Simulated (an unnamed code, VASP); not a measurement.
# One calculation of Cr, two programs

```
CELL_PARAMETERS angstrom
1.14098 -2.40962 0.00000
1.14098 2.40962 0.00000
0.00000 0.00000 4.18357
ATOMIC_POSITIONS crystal
Cr 0.13927 0.86073 0.75000
Cr 0.86073 0.13927 0.25000
```

This isn't the form of Cr at room conditions, which is bcc.

Alike in both runs: functional PBE; dispersion D3(BJ); k mesh 20 × 20 × 10; occupations gaussian, width 0.1 eV; no spin polarisation.

The unnamed code relaxed the structure, and its values are those at the end. VASP's run is a single point on that final structure, the one shown.

```csv
,VASP,unnamed code
version,VASP 6.6.1,unnamed code
potentials or method,"VASP PAW PBE potentials, release 64 (Cr_pv)","scalar-relativistic, plane waves, PAW"
plane-wave cutoff (eV),520,420
valence electrons in the cell,24,28
```

The unnamed code gave:

| Item | Value |
| --- | --- |
| gap on the k mesh at the Fermi level (eV) | none |
| pressure (GPa) | 0.0 |

Q: Which values does VASP return?

A: gap on the k mesh at the Fermi level (eV): none; pressure (GPa): -0.4.

A gap of «none» marks a metal or a gap that the smearing closes. The two sets of potentials don't hold the same shells in valence.

Caveats: the run has no spin polarisation; pairwise dispersion overbinds metals, which lowers pressure and volume. Spin polarisation is off, so any magnetic state and its effect on volume and gap are missing.
